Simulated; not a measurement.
Runs of the program on Ni3Ge. It takes space group Pm-3m (No. 221, cubic). Conventional cell: a = 3.530 Å, b = 3.530 Å, c = 3.530 Å, α = 90.00°, β = 90.00°, γ = 90.00°. Ge (site symmetry m-3m) is surrounded by 12 Ni at 2.50 Å. Ni (site symmetry 4/mmm) has 4 Ge at 2.50 Å and 8 Ni at 2.50 Å as nearest neighbours. The cell comes from a database or a generator and needn't be the stable form of this composition.

```tsv
task	level	spin	U	cutoff (eV)	gap on the mesh (eV)	pressure (GPa)	moment (μB)	V0 of scaled cells (Å³/atom)	B0 (GPa)
single point	PBEsol	collinear, ferrimagnetic start	-	285	none	-0.9	0.00	-	-
equation of state	r2SCAN	collinear, ferromagnetic start	-	-	-	-	-	(b)	214
equation of state	LDA	collinear, ferromagnetic start	-	-	-	-	-	10.62	238
density of states	PBEsol+U	collinear, ferromagnetic start	Ni d U = 4 eV	285	none	-1.9	0.00	-	-
density of states	PBEsol+U	collinear, ferromagnetic start	Ni d U = 2 eV	285	none	-1.6	0.00	-	-
single point	PBEsol	off	-	285	none	-0.9	-	-	-
density of states	PBEsol+U	collinear, ferromagnetic start	Ni d U = 8 eV	285	none	(a)	0.00	-	-
density of states	PBEsol+U	collinear, ferromagnetic start	Ni d U = 6 eV	285	none	-1.9	0.00	-	-
```

Alike in all rows: potentials or basis all-electron LAPW, scalar-relativistic; cell as given; k mesh 8 × 8 × 8; smearing fermi-dirac 0.05 eV; basis error allowed 0.002 eV/atom.

**Question.** Estimate the missing entries.

**Answer.** (a) -1.8; (b) 11.02.

Caveats: the magnetic state may not be the lowest (some runs); U is the effective U less J, on atomic orbitals that reach past the spheres (some runs); the U is typed as a test and isn't derived for this compound (some runs).

A k mesh can miss the band edges, and the runs leave out spin-orbit coupling on Ge.

A gap of «none» marks a metal or a gap under the smearing width.

Not every run made on this cell is shown here.

Run times: 8 timed runs behind this (inputs of 4 atoms) took 30 s to 4.4 min of wall time each (median 98 s), on 4 threads of AMD EPYC 9R45 (Zen 5) or Intel Xeon at 2.5 GHz (Skylake/Cascade Lake). Of these: LDA equation of state, 44 s; r2SCAN equation of state, 2.2 min; PBEsol single point (2 runs), 30 s to 4.4 min each. Launch command of the longest: `dft run input.yaml --threads 4 --pin off --max-ram 12288MiB --backend cpu --events-out ev --progress --plain --runs-dir out`. The times give a sense of scale, and aren't a controlled comparison. The hosts were shared with other jobs. The program was a development build.
